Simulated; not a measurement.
The system is AlAs.

```xyz
2
Lattice="0.0000 2.8304 2.8304 2.8304 0.0000 2.8304 2.8304 2.8304 0.0000" Properties=species:S:1:pos:R:3 pbc="T T T"
As    4.2456    4.2456    4.2456
Al    0.0000    0.0000    0.0000
```

- Program: an electronic-structure code
- Task: relaxation of cell and atoms
- Functional: RPBE
- Potentials or basis: built-in PAW
- Cutoff: 420 eV (not typed: the program's choice for these potentials)
- k mesh: 8 × 8 × 8
- Occupations: fermi-dirac, width 0.05 eV
- Spin: no spin polarisation

At the start: volume 22.67 Å³/atom.

Task: Where does the relaxation end?

Result: It ends after 6 steps and the volume is 24.03 Å³/atom (+6.0 %); space group F-43m (No. 216, to 0.05 Å).

The path:
| step | energy change (eV) | largest force (eV/Å) | volume (Å³) |
| --- | --- | --- | --- |
| 1 | 0.0000 | 0.0000 | 45.35 |
| 2 | -0.0326 | 0.0000 | 47.65 |
| 3 | -0.0332 | 0.0000 | 48.02 |
| 4 | -0.0338 | 0.0000 | 48.02 |
| 5 | -0.0338 | 0.0000 | 48.07 |
| 6 | -0.0338 | 0.0000 | 48.07 |

Final structure:
```cif
data_structure
_symmetry_space_group_name_H-M 'P 1'
_symmetry_Int_Tables_number 1
_cell_length_a 4.0812
_cell_length_b 4.0812
_cell_length_c 4.0812
_cell_angle_alpha 60.000
_cell_angle_beta 60.000
_cell_angle_gamma 60.000
_cell_volume 48.07
loop_
_atom_site_label
_atom_site_type_symbol
_atom_site_fract_x
_atom_site_fract_y
_atom_site_fract_z
_atom_site_occupancy
As1 As 0.75000 0.75000 0.75000 1
Al1 Al 0.00000 0.00000 0.00000 1
```

Caveat: the plane-wave basis is chosen anew once the cell has moved, so the energies of steps on either side of that aren't comparable; the PAW data sets come from PBE, with cores solved anew for the run's functional, which leaves a small shift of forces and pressure.

The RPBE cell relaxation behind this (2 atoms in its input) took 18 s of wall time on 2 threads of Intel Xeon at 2.5 GHz (Skylake/Cascade Lake), with a peak memory of 0.36 GiB. Launch command: `dft run input.yaml --threads 2 --pin off --max-ram 5632MiB --backend cpu --events-out ev --progress --plain --runs-dir out`. The host was shared, and the program was a development build.
